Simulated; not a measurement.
BaO2:

```xyz
3
Lattice="-1.9008 1.9008 3.3893 1.9008 -1.9008 3.3893 1.9008 1.9008 -3.3893" Properties=species:S:1:pos:R:3 pbc="T T T"
Ba    0.0000    0.0000    0.0000
O     0.0000    0.0000    4.1302
O     0.0000    0.0000    2.6484
```

Program: an electronic-structure code. Alike in all runs: task band structure; potentials or basis built-in PAW; no spin polarisation; cell as given; k mesh 10 × 10 × 10; smearing fermi-dirac 0.05 eV.

Task: Order these runs on this cell by their pressure, lowest first.
A. level r2SCAN; cutoff (eV) 500
B. level LDA; cutoff (eV) 420
C. level PBEsol; cutoff (eV) 420

Result: B (-5.2 GPa), C (-1.8 GPa), A (1.1 GPa).

Caveats: the PAW data sets come from PBE, with cores solved anew for the run's functional, which leaves a small shift of forces and pressure.

Run times: 3 timed runs behind this (inputs of 3 atoms) took 5.2 to 13 s of wall time each, on 1 to 2 threads of AMD EPYC 7R43 (Zen 3) or Intel Xeon at 2.3 GHz. The hosts were shared, so the times are rough. The program was a development build.
